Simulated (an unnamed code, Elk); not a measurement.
## Do Elk and the unnamed code agree on CuPd (Pm-3m)?

```
Cu Pd
1.0
     2.98800    0.00000    0.00000
     0.00000    2.98800    0.00000
     0.00000    0.00000    2.98800
Cu Pd
1 1
Direct
  0.00000 0.00000 0.00000
  0.50000 0.50000 0.50000
```

Cell and positions are as listed in the database, not relaxed. Both programs use LDA, scalar-relativistic bands, a 10×10×10 mesh for the density and a 16×16×16 mesh for the levels. Elk 11.2.3 with local patches: APW+lo, RKmax 7.5, extra and conduction local orbitals on the fine mesh. The unnamed code: LAPW with a basis error target of 1 meV/atom.

How do the interband spectra along x compare, as means of ε₂ over windows of 3 eV (independent particles; Gaussian lines of σ = 0.15 eV in the unnamed code, Lorentzian lines of half width 0.14 eV in Elk)?

```csv
window (eV),Elk,unnamed code,unnamed code/Elk
3 to 6,6.25,6.28,1.00
6 to 9,3.16,3.09,0.98
9 to 12,3.07,3.11,1.01
12 to 15,2.00,1.99,0.99
15 to 18,1.92,1.94,1.01
```

Lorentzian tails move some weight between windows, most of all next to a gap or a strong peak.

Known limits: cell far from its zero-pressure volume under this functional; filled d bands lie too high at this level, so their transitions start too early; these sums move with the mesh, by several per cent and more for small sheets; Fermi surface not resolved by the mesh.

Wall-clock with 2 atoms in the input: LDA band structure in the unnamed code, 1.9 min, on one thread of Arm Neoverse V2. Time covers all that its run computed. The hosts were shared, and the unnamed code was a development build.
